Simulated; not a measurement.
Crystal: SbPd.

```
CELL_PARAMETERS angstrom
4.07530 0.00000 0.00000
-2.03765 3.52931 0.00000
0.00000 0.00000 5.59100
ATOMIC_POSITIONS crystal
Sb 0.66667 0.33333 0.75000
Sb 0.33333 0.66667 0.25000
Pd 0.00000 0.00000 0.50000
Pd 0.00000 0.00000 0.00000
```

Base run:

| Item | Value |
| --- | --- |
| Program | unnamed code |
| Functional | PBEsol |
| Potentials or basis | built-in PAW |
| Cutoff | 420 eV (not typed: the program's choice for these potentials) |
| k mesh | 8 × 8 × 5 |
| Occupations | fermi-dirac, width 0.05 eV |
| Spin | no spin polarisation |
| Hubbard terms | Pd d U = 2 eV |

Its results: band gap on the k mesh none (metal or under the smearing width); pressure 0.6 GPa.

Problem. The run is repeated on the same cell with these changes: hubbard terms from Pd d U = 2 eV to Pd d U = 6 eV. What comes out?

Solution. Band gap on the k mesh none (metal or under the smearing width); pressure 1.3 GPa.

Caveats: spin-orbit coupling is left out, which moves the levels of the heavy elements; U without spin polarisation on a metal has little footing; the PAW data sets come from PBE, with cores solved anew for the run's functional, which leaves a small shift of forces and pressure; the U is typed as a test and isn't derived for this compound.

Timing: of two timed runs behind this (PBEsol+U band structure; inputs of 4 atoms), the shorter took 39 s of wall time and the longer 48 s, on one thread of Intel Xeon at 2.3 GHz. Launch command: `dft run input.yaml --threads 1 --pin off --max-ram 3584MiB --backend cpu --events-out ev --progress --plain --runs-dir out`. The hosts were shared, so the times are rough. The program was a development build.
